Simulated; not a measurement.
PIr2:

```
CELL_PARAMETERS angstrom
0.00000 2.76750 2.76750
2.76750 0.00000 2.76750
2.76750 2.76750 0.00000
ATOMIC_POSITIONS crystal
Ir 0.75000 0.75000 0.75000
Ir 0.25000 0.25000 0.25000
P 0.00000 0.00000 0.00000
```

```yaml
Program: an electronic-structure code
Task: relaxation of cell and atoms
Functional: PBEsol
Dispersion: D4
Potentials_or_basis: built-in PAW
Cutoff: "420 eV (not typed: the program's choice for these potentials)"
k_mesh: 8 × 8 × 8
Occupations: fermi-dirac, width 0.05 eV
Spin: no spin polarisation
```

At the start: volume 14.13 Å³/atom.

Task: Where does the relaxation end?

Result: It ends after 5 steps and the volume is 13.90 Å³/atom (-1.6 %); space group Fm-3m (No. 225, to 0.05 Å).

The path:
```tsv
step	energy change (eV)	largest force (eV/Å)	volume (Å³)
1	0.0000	0.0000	42.39
2	-0.0094	0.0000	41.46
3	-0.0109	0.0000	41.72
4	-0.0109	0.0000	41.71
5	-0.0107	0.0000	41.71
```

Final structure:
```xyz
3
Lattice="0.0000 2.7526 2.7526 2.7526 0.0000 2.7526 2.7526 2.7526 0.0000" Properties=species:S:1:pos:R:3 pbc="T T T"
Ir    4.1290    4.1290    4.1290
Ir    1.3763    1.3763    1.3763
P     0.0000    0.0000    0.0000
```

Caveat: the plane-wave basis is chosen anew once the cell has moved, so the energies of steps on either side of that aren't comparable; pairwise dispersion overbinds metals, which lowers pressure and volume; the PAW data sets come from PBE, with cores solved anew for the run's functional, which leaves a small shift of forces and pressure.

The PBEsol+D4 cell relaxation behind this (3 atoms in its input) took 4.3 s of wall time on 2 threads of Intel Xeon Platinum 8375C (Ice Lake), with a peak memory of 0.41 GiB. The command was `dft run input.yaml --threads 2 --pin off --max-ram 5632MiB --backend cpu --events-out ev --progress --plain --runs-dir out`. The host was shared, and the program was a development build.
